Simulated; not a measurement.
The cell is COD entry 2311050, as deposited and not checked against the literature; nothing was relaxed.

Input and log of a run on BaGe: DFT, PBE, all-electron PAW with datasets made for the crystal, scalar-relativistic.

```yaml
crystal:
  lattice:
    - [2.5285, -5.971, 0.0]
    - [2.5285, 5.971, 0.0]
    - [0.0, 0.0, 4.299]
  atoms:
    - { symbol: Ba, position: [0.86, 0.14, 0.75] }
    - { symbol: Ba, position: [0.14, 0.86, 0.25] }
    - { symbol: Ge, position: [0.564, 0.436, 0.75] }
    - { symbol: Ge, position: [0.436, 0.564, 0.25] }
kpoints:
  mp_grid: { grid: [7, 7, 8] }
  band_path:
    path:
      - [0.0, 0.0, 0.0]
      - [-0.5, 0.5, 0.0]
      - [-0.2948303142, 0.7051696858, 0.0]
      - [0.2948303142, 0.2948303142, 0.0]
      - [0.0, 0.0, 0.0]
      - [0.0, 0.0, 0.5]
      - [0.2948303142, 0.2948303142, 0.5]
      - [-0.2948303142, 0.7051696858, 0.5]
      - [-0.5, 0.5, 0.5]
    npoints: 8
scf:
  occupations: { method: fermi_dirac, width: 0.05 }
hamiltonian:
  xc: pbe
  pseudopotentials: { kind: all_electron, datasets: crystal }
output:
  forces: true
  stress: true
  eigenvalues: true
  efg: { contact_densities: true }
```

What the program printed:

```
hamiltonian.pseudopotentials.datasets: crystal makes datasets for this crystal and solves the spheres of its atoms anew in each pass: cutoff 260.0 eV, the density's 1040.0 eV; for an error of 0.50 meV an atom under PBE, 2.0 meV for the cell; an energy difference from a run of another recipe may be off by several times the error for the cell, under r2SCAN by more, where some 0.1 meV an atom stays at smaller errors; Ge in spheres of 1.318 Å, 14 of its electrons in bands; Ba in spheres of 1.376 Å, 10 of its electrons in bands
Ba: output.efg is read without spin–orbit coupling, which moves field gradients at and beside such atoms by some per cent and up to a factor of two; PAW files take it under magnetization.noncollinear and magnetization.spin_orbit
Engine: dft
Pseudopotentials: kind: all_electron
Pseudopotential: Ba, paw, valence charge 10, recommended cutoff 260 eV (normal), Koelling and Harmon's equation, gaussian nucleus
Pseudopotential: Ge, paw, valence charge 14, recommended cutoff 260 eV (normal), Koelling and Harmon's equation, gaussian nucleus
Functional definition: PBE
  parameter kappa = 0.804
  parameter beta = 0.06672455060314922
  exchange = pbe_x(kappa = kappa, mu = beta*pi^2/3)
  correlation = pbe_c(beta = beta)
Crystal: 4 atoms, lattice volume = 129.810 Å³
Basis set: ecut = 260 eV, 1235 PW (Γ), exchange–correlation on 72×72×48 points (8 copies of the dense FFT grid, shifted against one another)
Bands: 29, of which v1, the nominal top of the filled ones, is band 24 counted from 1 (23 counted from 0)
Symmetry: 8 space group operations
Space group: Cmcm (ITA 63), of the structure as read, at distance tolerance 5.1e-5 Å
k-points: 80 of 392
Non-local potential: Ba, projectors of the file, l = 0: 2, l = 1: 2, l = 2: 2, l = 3: 2
Non-local potential: Ge, projectors of the file, l = 0: 1, l = 1: 1, l = 2: 2
PAW form: soft (Blöchl's): semilocal exchange-correlation on the pseudo side does not see the compensation charge
PAW one-centre angular grid: Ba, 194 points (default); XC on its mesh's 1851 points in the sphere
PAW one-centre angular grid: Ge, 590 points (default); XC on its mesh's 1897 points in the sphere
Initial density: superposition of atomic densities (neutral atoms: chi_scale 0, normalization atom)
Initial wavefunctions: pseudopotential atomic-orbital guess
Functional: x = pbe(κ = 0.804, μ = 0.2195149727645171), c = pbe(β = 0.06672455060314922)
iter 1 solved again at ethr=4.60e-3 eV; its pass at ethr=1.00e-1 eV (dr2=2.21e0 eV) is discarded
SCF iter   1: F=—  HF=-556980.032153 eV  |F-HF|=—  |Δ(HF+E_count)|=         —  Δρ=2.27e-2  dr2=2.07e0  ethr=4.60e-3  ⟨swp⟩=6.0  Hψ=12963  notcnv=0
preconditioner: auto → Kerker (q_TF=auto, 2.311 Å⁻¹)  [metal: Δε(μ)=0.100 eV  Ē_g=10.296 eV  σ=0.050 eV  W_gap=0.45  n_scr=26 (ndim 8)  ℏωp=16.0 eV  f_vac=0.000  D(μ)=0.76/eV (n_scr^D=0)]
SCF iter   2: F=—  HF=-556979.833747 eV  |F-HF|=—  |Δ(HF+E_count)|=   1.98e-1  Δρ=1.58e-2  dr2=1.11e0  ethr=4.31e-3  ⟨swp⟩=2.2  Hψ=4659  notcnv=0  defer=2
iter 3 solved again at ethr=2.12e-4 eV; its pass at ethr=2.31e-3 eV (dr2=1.02e-1 eV) is discarded
SCF iter   3: F=—  HF=-556979.650780 eV  |F-HF|=—  |Δ(HF+E_count)|=   1.83e-1  Δρ=4.65e-3  dr2=1.02e-1  ethr=2.12e-4  ⟨swp⟩=3.7  Hψ=11352  notcnv=0  defer=32
SCF iter   4: F=—  HF=-556979.643177 eV  |F-HF|=—  |Δ(HF+E_count)|=   7.60e-3  Δρ=2.48e-3  dr2=2.51e-2  ethr=2.12e-4  ⟨swp⟩=4.2  Hψ=5367  notcnv=0  defer=27
SCF iter   5: F=—  HF=-556979.644601 eV  |F-HF|=—  |Δ(HF+E_count)|=   1.42e-3  Δρ=8.82e-4  dr2=4.07e-3  ethr=5.24e-5  ⟨swp⟩=3.5  Hψ=4834  notcnv=0  defer=20
SCF iter   6: F=—  HF=-556979.644787 eV  |F-HF|=—  |Δ(HF+E_count)|=   1.86e-4  Δρ=4.90e-4  dr2=8.68e-4  ethr=8.48e-6  ⟨swp⟩=4.0  Hψ=6044  notcnv=0  defer=13
SCF iter   7: F=—  HF=-556979.644956 eV  |F-HF|=—  |Δ(HF+E_count)|=   1.69e-4  Δρ=1.65e-4  dr2=1.27e-4  ethr=1.81e-6  ⟨swp⟩=4.1  Hψ=5456  notcnv=0  defer=10
SCF iter   8: F=—  HF=-556979.644960 eV  |F-HF|=—  |Δ(HF+E_count)|=   3.60e-6  Δρ=6.41e-5  dr2=1.27e-5  ethr=2.64e-7  ⟨swp⟩=3.5  Hψ=5108  notcnv=0  defer=7
SCF iter   9: F=—  HF=-556979.644957 eV  |F-HF|=—  |Δ(HF+E_count)|=   2.90e-6  Δρ=2.19e-5  dr2=7.62e-7  ethr=2.64e-8  ⟨swp⟩=3.9  Hψ=5096  notcnv=0  defer=5
SCF iter  10: F=—  HF=-556979.644957 eV  |F-HF|=—  |Δ(HF+E_count)|=   1.77e-7  Δρ=9.83e-6  dr2=2.43e-7  ethr=1.59e-9  ⟨swp⟩=4.1  Hψ=6071  notcnv=0  defer=5
SCF iter  11: F=-556979.644957 eV  HF=-556979.644957 eV  |F-HF|=8.96e-9  |Δ(HF+E_count)|=   2.92e-8  Δρ=3.03e-6  dr2=2.29e-8  ethr=5.06e-10  ⟨swp⟩=3.1  Hψ=5211  notcnv=0  defer=5
SCF 1 converged in 11 iterations: F = -556979.644958 eV  dr2 = 2.29e-8
  Residual-converged pass: ⟨swp⟩=4.7  Hψ=7647  notcnv=0  max |occ|·‖R‖ = 6.6e-6 eV (tolerance 6.7e-6 eV)  dr2=2.21e-8  dr2_onsite=2.99e-8  max |Δocc| = 2.5e-8
  greatest PAW one-centre occupation: 0.998 electrons in one spin orbital (limit 2), on the Ge atom at site 3 (counted from 0), in its partial waves of l = 2
NSCF: frozen V_eff on 65 k-points
SCF converged after 11 iterations
Free energy (F): -556979.644958 eV
Harris-Foulkes:  -556979.644958 eV  (|F-HF|=8.96e-9)
Internal energy: -556979.634920 eV  (E = F + TS)
E sigma→0 (E₀):  -556979.639939 eV
Entropy (-TS):   -0.010038 eV (-2.510 meV/atom)
Past the cutoff: the bands carry plane waves up to 1.75 times it, of which those up to 1.5 times it add -0.000357 eV an atom, each by itself; the spheres take 0.000118 eV an atom off the energy for waves past 1.75 times it
By the cutoff:   a pressure is off by up to 0.005 GPa (1.2 times the spheres' own share and the shells' term, over an atom's volume, and 0.004 GPa: a bound that held against runs at twice the plane waves)
Past the cutoffs: a stress includes 0.0012 GPa for waves and charges beyond them, in addition to the slope of what the spheres take
In the spheres:  the bands' charges fall short by 4.5e-7 e at most (sound up to 1e-3)
Fermi energy:    11.363989 eV
--- Per-component energies (eV) ---
  The terms above E_closure are by the made datasets' own strengths, without shells solved beside the bands.
--- Forces (eV/Å), atoms counted from 1 ---
  atom   1  Ba     0.00000000    -0.09010649    -0.00000000
  atom   2  Ba     0.00000000     0.09010649     0.00000000
  atom   3  Ge     0.00000000    -0.12548871    -0.00000000
  atom   4  Ge     0.00000000     0.12548871     0.00000000
  max |Σ_I F_I| component: 0.00e0 eV/Å
--- Stress (GPa, compression-positive) ---
        0.708796       0.000000       0.000000
        0.000000       1.315985       0.000000
        0.000000       0.000000       0.803011
  P = ⅓ Tr σ = 0.9426 GPa (9.426 kbar)
--- PAW observables at the nuclei: V_zz in 10²¹ V/m², potentials from the cell's mean, atoms counted from 1 ---
  atom   1  Ba V_zz =    +1.475218   η = 0.2367   by run symmetry: allowed
            electrostatic potential = -9623.074982 V   contact ρ = 2065114.809631 e/Å³
  atom   2  Ba V_zz =    +1.475218   η = 0.2367   by run symmetry: allowed
            electrostatic potential = -9623.074982 V   contact ρ = 2065114.809631 e/Å³
  atom   3  Ge V_zz =    -9.969527   η = 0.8520   by run symmetry: allowed
            electrostatic potential = -4323.482664 V   contact ρ = 210330.626883 e/Å³
  atom   4  Ge V_zz =    -9.969527   η = 0.8520   by run symmetry: allowed
            electrostatic potential = -4323.482664 V   contact ρ = 210330.626883 e/Å³
--- Band table (eV; the first three rows and the last of 80) ---
  k-point 0: bands = ["-16.8284", "-16.7130", "-12.7731", "-12.7159", "-12.6867", "-12.6754", "-12.6305", "-12.6172", "-12.6130", "-12.6054", "-12.6051", "-12.5781", "-2.4989", "-2.1099", "-2.0062", "-1.9911", "-1.7468", "-1.7018", "1.5677", "5.4034", "9.6208", "9.8416", "9.8758", "10.7664", "12.4111", "12.7549", "12.8522"]
  k-point 1: bands = ["-16.8206", "-16.7139", "-12.7739", "-12.7082", "-12.6934", "-12.6747", "-12.6349", "-12.6186", "-12.6101", "-12.6047", "-12.6027", "-12.5788", "-2.4663", "-2.0962", "-2.0606", "-1.9858", "-1.7877", "-1.7691", "1.7098", "5.3398", "9.1035", "9.5933", "9.9946", "11.4685", "11.8675", "12.5980", "13.2873"]
  k-point 2: bands = ["-16.7998", "-16.7178", "-12.7724", "-12.7101", "-12.6898", "-12.6726", "-12.6438", "-12.6232", "-12.6056", "-12.6032", "-12.5978", "-12.5809", "-2.3758", "-2.1834", "-2.0608", "-1.9849", "-1.9752", "-1.8358", "2.1079", "5.0073", "8.4780", "9.5488", "10.2736", "10.9874", "11.5962", "12.1111", "13.1386"]
  k-point 79: bands = ["-16.7464", "-16.7464", "-12.7502", "-12.7502", "-12.6618", "-12.6618", "-12.6480", "-12.6480", "-12.6014", "-12.6014", "-12.5881", "-12.5881", "-2.5605", "-2.5605", "-1.9886", "-1.9886", "-1.8118", "-1.8118", "3.6006", "3.6006", "8.7394", "8.7394", "10.1783", "10.1783", "12.1073", "12.1073", "13.2486"]
```

The run behind this (4 atoms in its input) took 70 s of wall time on one thread (processor not recorded). The program was a development build.
